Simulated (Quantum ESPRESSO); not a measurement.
# Cr (P6_3/mmc) in Quantum ESPRESSO: single point with PBEsol

Aim: the single point of Cr with PBEsol.

Program: Quantum ESPRESSO 7.5. These are calculated values, not measurements. Logs are shortened: lines on timing, memory, paths and dates and some standing lists are left out, and cuts for length are marked.

### Step 1. The structure

It takes space group P6_3/mmc (No. 194, hexagonal). The conventional cell has a = 2.714 Å, b = 2.714 Å, c = 4.410 Å, α = 90.00°, β = 90.00°, γ = 120.00°. Around Cr (site symmetry -6m2) lie 12 Cr at 2.71 Å.

This isn't the form of Cr at room conditions, which is bcc.

### Step 2. Single point, PBEsol, collinear spin, ferromagnetic start

run.py reads:

```python
import numpy as np
from ase.calculators.espresso import Espresso, EspressoProfile
from ase import Atoms

atoms = Atoms(['Cr', 'Cr'],
              cell=[[2.714, 0.0, 0.0], [-1.357, 2.3503929459, 0.0], [0.0, 0.0, 4.41]],
              scaled_positions=[[0.6666666667, 0.3333333333, 0.75], [0.3333333333, 0.6666666667, 0.25]],
              pbc=True)
atoms.set_initial_magnetic_moments([3.0, 3.0])

input_data = {
    'control': {'calculation': 'scf', 'prefix': 'pwscf', 'outdir': './tmp', 'tprnfor': True, 'tstress': True, 'disk_io': 'nowf'},
    'system': {'ecutwfc': 45.0, 'ecutrho': 360.0, 'nbnd': 24, 'occupations': 'smearing', 'smearing': 'fd', 'degauss': 0.00367493, 'nspin': 2},
    'electrons': {'conv_thr': 4e-10, 'electron_maxstep': 120, 'mixing_beta': 0.3},
}
pseudopotentials = {'Cr': 'cr_pbesol_v1.5.uspp.F.UPF'}
profile = EspressoProfile(command='mpirun -n 2 pw.x -nk 2', pseudo_dir='pseudo')
dft = Espresso(profile=profile, input_data=input_data, pseudopotentials=pseudopotentials, kpts=(11, 11, 6), koffset=(0, 0, 0))
atoms.calc = dft

print(f'energy {atoms.get_potential_energy():.8f} eV')
print('forces (eV/A)')
print(np.round(atoms.get_forces(), 6))
print('stress (eV/A^3, Voigt)')
print(np.round(atoms.get_stress(), 8))
print(f'Fermi level {dft.get_fermi_level():.4f} eV')
```

Potentials or basis: GBRV 1.5 PBEsol.

Run with:

```sh
OMP_NUM_THREADS=1 python run.py
```

The log of the run:

```text
energy -4771.06069519 eV
forces (eV/A)
[[0. 0. 0.]
 [0. 0. 0.]]
stress (eV/A^3, Voigt)
[ 0.20768358  0.20768358  0.18246638 -0.         -0.         -0.        ]
Fermi level 15.1528 eV
```

espresso.pwi:

```text
&CONTROL
   calculation      = 'scf'
   tstress          = .true.
   tprnfor          = .true.
   outdir           = './tmp'
   prefix           = 'pwscf'
   disk_io          = 'nowf'
   pseudo_dir       = 'pseudo'
/
&SYSTEM
   nbnd             = 24
   ecutwfc          = 45.0
   ecutrho          = 360.0
   occupations      = 'smearing'
   degauss          = 0.00367493
   smearing         = 'fd'
   nspin            = 2
   starting_magnetization(1) = 3.0
   ntyp             = 1
   nat              = 2
   ibrav            = 0
/
&ELECTRONS
   electron_maxstep = 120
   conv_thr         = 4e-10
   mixing_beta      = 0.3
/
&IONS
/
&CELL
/
&FCP
/
&RISM
/
ATOMIC_SPECIES
Cr  51.9961 cr_pbesol_v1.5.uspp.F.UPF

K_POINTS automatic
11 11 6  0 0 0

CELL_PARAMETERS angstrom
2.71400000000000 0.00000000000000 0.00000000000000
-1.35700000000000 2.35039294590000 0.00000000000000
0.00000000000000 0.00000000000000 4.41000000000000

ATOMIC_POSITIONS angstrom
Cr  1.3570000001 0.7834643152 3.3075000000  
Cr  -0.0000000001 1.5669286307 1.1025000000
```

espresso.pwo:

```text
This program is part of the open-source Quantum ESPRESSO suite
     for quantum simulation of materials; please cite
         "P. Giannozzi et al., J. Phys.:Condens. Matter 21 395502 (2009);
         "P. Giannozzi et al., J. Phys.:Condens. Matter 29 465901 (2017);
         "P. Giannozzi et al., J. Chem. Phys. 152 154105 (2020);
     in publications or presentations arising from this work. More details at

Warning: card &CELL ignored
Warning: card &FCP ignored
Warning: card &RISM ignored

     Message from routine setup:
     using ibrav=0 with symmetry is DISCOURAGED, use correct ibrav instead

     K-points division:     npool     =       2
     Subspace diagonalization in iterative solution of the eigenvalue problem:
     a serial algorithm will be used

     G-vector sticks info
     --------------------
     sticks:   dense  smooth     PW     G-vecs:    dense   smooth      PW
     Sum         649     313    109                21891     7691    1389

     Using Slab Decomposition

     bravais-lattice index     =            0
     lattice parameter (alat)  =       5.1287  a.u.
     unit-cell volume          =     189.8390 (a.u.)^3
     number of atoms/cell      =            2
     number of atomic types    =            1
     number of electrons       =        28.00
     number of Kohn-Sham states=           24
     kinetic-energy cutoff     =      45.0000  Ry
     charge density cutoff     =     360.0000  Ry
     scf convergence threshold =      4.0E-10
     mixing beta               =       0.3000
     number of iterations used =            8  plain     mixing
     Exchange-correlation= SLA  PW   PSX  PSC
                           (   1   4  10   8   0   0   0)

     celldm(1)=   5.128717  celldm(2)=   0.000000  celldm(3)=   0.000000
     celldm(4)=   0.000000  celldm(5)=   0.000000  celldm(6)=   0.000000

     crystal axes: (cart. coord. in units of alat)
               a(1) = (   1.000000   0.000000   0.000000 )
               a(2) = (  -0.500000   0.866025   0.000000 )
               a(3) = (   0.000000   0.000000   1.624908 )

     reciprocal axes: (cart. coord. in units 2 pi/alat)
               b(1) = (  1.000000  0.577350 -0.000000 )
               b(2) = (  0.000000  1.154701  0.000000 )
               b(3) = (  0.000000 -0.000000  0.615420 )

     PseudoPot. # 1 for Cr read from file:
     cr_pbesol_v1.5.uspp.F.UPF
     Pseudo is Ultrasoft + core correction, Zval = 14.0
     Generated by new atomic code, or converted to UPF format
     Using radial grid of  857 points,  6 beta functions with:
                l(1) =   0
                l(2) =   0
                l(3) =   1
                l(4) =   1
                l(5) =   2
                l(6) =   2
     Q(r) pseudized with  8 coefficients,  rinner =    0.950   0.950   0.950
                                                       0.950   0.950

     atomic species   valence    mass     pseudopotential
     Cr               14.00    51.99610     Cr( 1.00)

     Starting magnetic structure
     atomic species   magnetization
     Cr              0.214

     24 Sym. Ops., with inversion, found (12 have fractional translation)

   Cartesian axes

     site n.     atom                  positions (alat units)
         1        Cr     tau(   1) = (   0.5000000   0.2886751   1.2186809  )
         2        Cr     tau(   2) = (  -0.0000000   0.5773503   0.4062270  )

     number of k points=    64  Fermi-Dirac smearing, width (Ry)=  0.0037
                       cart. coord. in units 2pi/alat
        k(    1) = (   0.0000000   0.0000000   0.0000000), wk =   0.0013774
        k(    2) = (   0.0000000   0.0000000   0.1025699), wk =   0.0027548
        k(    3) = (   0.0000000   0.0000000   0.2051398), wk =   0.0027548
        k(    4) = (   0.0000000   0.0000000  -0.3077098), wk =   0.0013774
        k(    5) = (   0.0000000   0.1049728   0.0000000), wk =   0.0082645
        k(    6) = (   0.0000000   0.1049728   0.1025699), wk =   0.0165289
[... 56 lines left out ...]
        k(   63) = (   0.2727273   0.5773503   0.2051398), wk =   0.0165289
        k(   64) = (   0.2727273   0.5773503  -0.3077098), wk =   0.0082645

     Dense  grid:    21891 G-vectors     FFT dimensions: (  32,  32,  54)

     Smooth grid:     7691 G-vectors     FFT dimensions: (  24,  24,  36)

     Check: negative core charge=   -0.000012
     Generating pointlists ...
     new r_m :   0.4111 (alat units)  2.1086 (a.u.) for type    1

     Initial potential from superposition of free atoms

     starting charge      26.0000, renormalised to      28.0000
     Starting wfcs are   20 randomized atomic wfcs +    4 random wfcs

     Self-consistent Calculation

     iteration #  1     ecut=    45.00 Ry     beta= 0.30
     Davidson diagonalization with overlap
     ethr =  1.00E-02,  avg # of iterations =  5.7

     negative rho (up, down):  1.319E-04 1.709E-03

     total energy              =    -349.93848790 Ry
     estimated scf accuracy    <       5.05863965 Ry

     total magnetization       =     2.14 Bohr mag/cell
     absolute magnetization    =     2.15 Bohr mag/cell

     iteration #  2     ecut=    45.00 Ry     beta= 0.30
     Davidson diagonalization with overlap
     ethr =  1.00E-02,  avg # of iterations =  2.0

     negative rho (up, down):  0.000E+00 2.996E-03

     total energy              =    -350.61882987 Ry
     estimated scf accuracy    <       0.09191977 Ry

     total magnetization       =     3.69 Bohr mag/cell
     absolute magnetization    =     3.69 Bohr mag/cell

     iteration #  3     ecut=    45.00 Ry     beta= 0.30
     Davidson diagonalization with overlap
     ethr =  3.28E-04,  avg # of iterations =  3.4

     negative rho (up, down):  0.000E+00 4.521E-03

     total energy              =    -350.64837789 Ry
     estimated scf accuracy    <       0.02082278 Ry

     total magnetization       =     3.81 Bohr mag/cell
     absolute magnetization    =     3.81 Bohr mag/cell

     iteration #  4     ecut=    45.00 Ry     beta= 0.30
     Davidson diagonalization with overlap
     ethr =  7.44E-05,  avg # of iterations =  2.7

     negative rho (up, down):  0.000E+00 5.027E-03

     total energy              =    -350.63721214 Ry
     estimated scf accuracy    <       0.09522932 Ry

     total magnetization       =     3.06 Bohr mag/cell
     absolute magnetization    =     3.07 Bohr mag/cell

     iteration #  5     ecut=    45.00 Ry     beta= 0.30
     Davidson diagonalization with overlap
     ethr =  7.44E-05,  avg # of iterations =  2.8

     negative rho (up, down):  0.000E+00 5.378E-03

     total energy              =    -350.66294982 Ry
     estimated scf accuracy    <       0.00974046 Ry

     total magnetization       =     3.05 Bohr mag/cell
     absolute magnetization    =     3.06 Bohr mag/cell

     iteration #  6     ecut=    45.00 Ry     beta= 0.30
     Davidson diagonalization with overlap
     ethr =  3.48E-05,  avg # of iterations =  1.1

     negative rho (up, down):  0.000E+00 3.909E-03

     total energy              =    -350.65952940 Ry
     estimated scf accuracy    <       0.01830485 Ry

     total magnetization       =     3.26 Bohr mag/cell
     absolute magnetization    =     3.26 Bohr mag/cell
[... 127 lines left out ...]
     total energy              =    -350.66649717 Ry
     estimated scf accuracy    <       0.00000344 Ry

     total magnetization       =     1.70 Bohr mag/cell
     absolute magnetization    =     1.70 Bohr mag/cell

     iteration # 18     ecut=    45.00 Ry     beta= 0.30
     Davidson diagonalization with overlap
     ethr =  2.92E-09,  avg # of iterations =  2.4

     negative rho (up, down):  0.000E+00 1.894E-03

     total energy              =    -350.66652347 Ry
     estimated scf accuracy    <       0.00000010 Ry

     total magnetization       =     1.75 Bohr mag/cell
     absolute magnetization    =     1.75 Bohr mag/cell

     iteration # 19     ecut=    45.00 Ry     beta= 0.30
     Davidson diagonalization with overlap
     ethr =  3.50E-10,  avg # of iterations =  2.0

     negative rho (up, down):  0.000E+00 1.903E-03

     total energy              =    -350.66652360 Ry
     estimated scf accuracy    <       0.00000003 Ry

     total magnetization       =     1.76 Bohr mag/cell
     absolute magnetization    =     1.76 Bohr mag/cell

     iteration # 20     ecut=    45.00 Ry     beta= 0.30
     Davidson diagonalization with overlap
     ethr =  1.05E-10,  avg # of iterations =  2.2

     negative rho (up, down):  0.000E+00 1.903E-03

     total energy              =    -350.66652389 Ry
     estimated scf accuracy    <          4.4E-10 Ry

     total magnetization       =     1.76 Bohr mag/cell
     absolute magnetization    =     1.76 Bohr mag/cell

     iteration # 21     ecut=    45.00 Ry     beta= 0.30
     Davidson diagonalization with overlap
     ethr =  1.59E-12,  avg # of iterations =  2.0

     negative rho (up, down):  0.000E+00 1.903E-03

     Magnetic moment per site  (integrated on atomic sphere of radius R)
     atom   1 (R=0.411)  charge= 12.5388  magn=  0.8082
     atom   2 (R=0.411)  charge= 12.5388  magn=  0.8082

     End of self-consistent calculation

     Number of k-points >= 100: set verbosity='high' to print the bands.

     the Fermi energy is    15.1528 ev

!    total energy              =    -350.66652389 Ry
     estimated scf accuracy    <          2.3E-10 Ry
     smearing contrib. (-TS)   =      -0.00249127 Ry
     internal energy E=F+TS    =    -350.66403262 Ry

     The total energy is F=E-TS. E is the sum of the following terms:
     one-electron contribution =    -140.32418319 Ry
     hartree contribution      =      81.98699630 Ry
     xc contribution           =     -44.13500910 Ry
     ewald contribution        =    -248.19183662 Ry

     total magnetization       =     1.76 Bohr mag/cell
     absolute magnetization    =     1.76 Bohr mag/cell

     convergence has been achieved in  21 iterations

     negative rho (up, down):  0.000E+00 1.903E-03

     Forces acting on atoms (cartesian axes, Ry/au):

     atom    1 type  1   force =     0.00000000    0.00000000    0.00000000
     atom    2 type  1   force =     0.00000000    0.00000000    0.00000000

     Total force =     0.000000     Total SCF correction =     0.000000

     Computing stress (Cartesian axis) and pressure

     negative rho (up, down):  0.000E+00 1.903E-03
          total   stress  (Ry/bohr**3)                   (kbar)     P=     -319.28
  -0.00226196   0.00000000   0.00000000         -332.75        0.00        0.00
   0.00000000  -0.00226196   0.00000000            0.00     -332.75        0.00
   0.00000000   0.00000000  -0.00198731            0.00        0.00     -292.34

=------------------------------------------------------------------------------=
   JOB DONE.
=------------------------------------------------------------------------------=
```

Wall time 52 s (2 MPI ranks of Arm Neoverse V1, shared host); peak memory 0.22 GiB.

Results:

| Quantity | Value |
| --- | --- |
| Free energy | -4771.0611 eV |
| Pressure | -31.9 GPa |
| Band gap on the k mesh | none (metal or under the smearing width) |
| Net moment | 1.76 μB per cell |
| Absolute moment | 1.76 μB per cell |
| Site moments | Cr +0.81 μB |
| Valence electrons inside the program's atomic spheres | Cr 12.54 |

Stress tensor (GPa, compression positive):
```
-33.27   0.00   0.00
  0.00 -33.27   0.00
  0.00   0.00 -29.23
```

Caveat: the pressure on the cell as given is tens of GPa.
